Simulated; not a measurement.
# PbS: a listed cell, distorted in several ways

Aim: see how energy, forces, stress and gap of PbS answer to further strains and shifts, swapped elements. Nothing is relaxed unless a step says so.

Computed with an electronic-structure code (DFT PBEsol, scalar-relativistic, plane waves, PAW, unless a step's input says otherwise).

## (1) The system as given

Symmetry: Cmcm, No. 63, orthorhombic system. The conventional cell has a = 4.160 Å, b = 11.983 Å, c = 4.279 Å, α = 90.00°, β = 90.00°, γ = 90.00°. Around Pb (site symmetry m2m) lie 5 S at 2.69 to 2.99 Å. Around S (site symmetry m2m) lie 5 Pb at 2.69 to 2.99 Å.

Coordinates:

```cif
data_structure
_symmetry_space_group_name_H-M 'Cmcm'
_symmetry_Int_Tables_number 63
_cell_length_a 4.1599
_cell_length_b 11.9826
_cell_length_c 4.2793
_cell_angle_alpha 90.000
_cell_angle_beta 90.000
_cell_angle_gamma 90.000
_cell_volume 213.31
loop_
_atom_site_label
_atom_site_type_symbol
_atom_site_symmetry_multiplicity
_atom_site_Wyckoff_symbol
_atom_site_fract_x
_atom_site_fract_y
_atom_site_fract_z
_atom_site_occupancy
Pb1 Pb 4 c 0.50000 0.63056 0.75000 1
S1 S 4 c 0.50000 0.85480 0.75000 1
```

The structure comes from the Materials Project (structure only).

## (2) A distortion of lower symmetry

The change: strain xx, yy, zz, yz, xz, xy = -7.7, -2.8, -0.7, -2.9, +0.0, +0.0 %; atoms moved by 0.06 Å root mean square, at most 0.08 Å.

Contents of input.yaml:

```yaml
crystal:
  lattice:
    - [1.9189227574, -5.8254577678, 0.173987261]
    - [1.9189227574, 5.8254577678, -0.173987261]
    - [0.0, -0.1242714801, 4.2487237953]
  atoms:
    - { symbol: Pb, position: [0.8637462772, 0.1362537228, 0.7424524825] }
    - { symbol: Pb, position: [0.1280763481, 0.8719236519, 0.2583025423] }
    - { symbol: S, position: [0.648800787, 0.351199213, 0.7563995055] }
    - { symbol: S, position: [0.3593765877, 0.6406234123, 0.2428454697] }
basis:
  ecutwfc: 420
kpoints:
  mp_grid: { grid: [8, 8, 6] }
hamiltonian:
  xc: pbesol
scf:
  occupations: { method: gaussian, width: 0.02 }
output:
  forces: true
  stress: true
  eigenvalues: true
```

## (3) A distortion of lower symmetry

Contents of input.yaml:

```yaml
crystal:
  lattice:
    - [1.9815085339, -6.0164003989, -0.3594778119]
    - [1.9815085339, 6.0164003989, 0.3594778119]
    - [0.0, 0.2567592564, 4.1578310185]
  atoms:
    - { symbol: Pb, position: [0.8301625836, 0.0828772559, 0.7135857539] }
    - { symbol: Pb, position: [0.0828772559, 0.8301625836, 0.2864142461] }
    - { symbol: S, position: [0.699023236, 0.3879369245, 0.7808207426] }
    - { symbol: S, position: [0.3879369245, 0.699023236, 0.2191792574] }
basis:
  ecutwfc: 420
kpoints:
  mp_grid: { grid: [8, 8, 6] }
hamiltonian:
  xc: pbesol
scf:
  occupations: { method: gaussian, width: 0.02 }
output:
  forces: true
  stress: true
  eigenvalues: true
  populations: true
```

## (4) Substitution of an element, cell strained: Pb → Sn, first probe

Contents of input.yaml:

```yaml
crystal:
  lattice:
    - [2.1135180269, -6.0879816927, 0.0]
    - [2.1135180269, 6.0879816927, 0.0]
    - [0.0, 0.0, 4.3483786777]
  atoms:
    - { symbol: Sn, position: [0.86943665, 0.13056335, 0.75] }
    - { symbol: Sn, position: [0.13056335, 0.86943665, 0.25] }
    - { symbol: S, position: [0.64520291, 0.35479709, 0.75] }
    - { symbol: S, position: [0.35479709, 0.64520291, 0.25] }
basis:
  ecutwfc: 420
kpoints:
  mp_grid: { grid: [4, 4, 4] }
hamiltonian:
  xc: pbesol
scf:
  occupations: { method: gaussian, width: 0.1 }
output:
  forces: true
  stress: true
  eigenvalues: true
```

## (5) One element swapped, cell strained: Pb → Sn

input.yaml: that of step 4 with these lines changed.

```diff
@@ -13,3 +13,3 @@
 kpoints:
-  mp_grid: { grid: [4, 4, 4] }
+  mp_grid: { grid: [8, 8, 6] }
 hamiltonian:
@@ -17,3 +17,3 @@
 scf:
-  occupations: { method: gaussian, width: 0.1 }
+  occupations: { method: gaussian, width: 0.02 }
 output:
```

Before running it: what results should come out? Wanted: for each run, case; energy; pressure; largest force.

The runs gave:

```
step                                         case  energy (meV/atom)  pressure (GPa)  largest force (eV/Å)  gap on the mesh (eV)
   2               a distortion of lower symmetry               +0.0             6.2                  1.47                  0.42
   3               a distortion of lower symmetry              +59.1             4.9                  0.90                  0.63
   5  one element swapped, cell strained: Pb → Sn                n/a            -7.3                  0.69                  0.74
```

Energies are counted from step 2, with the smearing taken to zero. Other atoms or functionals have another zero of energy (n/a). 

In words: Among the distorted cells of the listed formula and level the largest force, 1.47 eV/Å, acts on Pb1 in step 2. Among the distorted cells of the listed formula and level the gap runs from 0.42 eV to 0.63 eV. Spin-orbit coupling is left out, which matters for the bands of Pb.

These are semilocal Kohn-Sham gaps, which aren't the measured quantity. Such gaps usually fall short of the measured ones; spin-orbit coupling, left out here, narrows gaps with Pb, so the two errors partly cancel.

Cost: 4 timed runs behind this (PBEsol single point; inputs of 4 atoms) took 4.2 to 35 s of wall time each, on one thread (processor not recorded). The program was a development build.
